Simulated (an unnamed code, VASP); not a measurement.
## MgTe: VASP beside the unnamed code

```
Mg Te
1.0
     3.25466    3.25466    0.00000
    -3.25466    3.25466    0.00000
     0.00000    0.00000    6.63950
Mg Te
2 2
Direct
  0.00000 0.00000 0.00000
  0.50000 0.50000 0.50000
  0.50000 0.00000 0.25000
  0.00000 0.50000 0.75000
```

Alike in both runs: task single point; functional PBE; k mesh 6 × 6 × 4; occupations gaussian, width 0.02 eV; no spin polarisation.

|  | VASP | unnamed code |
| --- | --- | --- |
| version | VASP 6.6.1 | unnamed code |
| potentials or method | VASP PAW PBE potentials, release 64 (Mg, Te) | scalar-relativistic, plane waves, PAW |
| plane-wave cutoff (eV) | 520 | 420 |
| valence electrons in the cell | 16 | 52 |

VASP gave:

| Quantity | Value |
| --- | --- |
| gap on the k mesh at the Fermi level (eV) | 2.21 |
| least direct gap on the mesh (eV) | 2.21 |
| pressure (GPa) | -0.7 |
| largest component of the traceless stress (GPa) | 0.23 |

Problem. Estimate the unnamed code's values.

Solution. gap on the k mesh at the Fermi level (eV): 2.22; least direct gap on the mesh (eV): 2.22; pressure (GPa): -0.7; largest component of the traceless stress (GPa): 0.23.

The functional is the same, so the differences come from potentials, cutoffs and numerics. The two sets of potentials don't hold the same shells in valence.

Caveats: spin-orbit coupling is left out, which moves the levels of the heavy elements. PBE gaps usually lie below the measured ones, often by a third to a half.
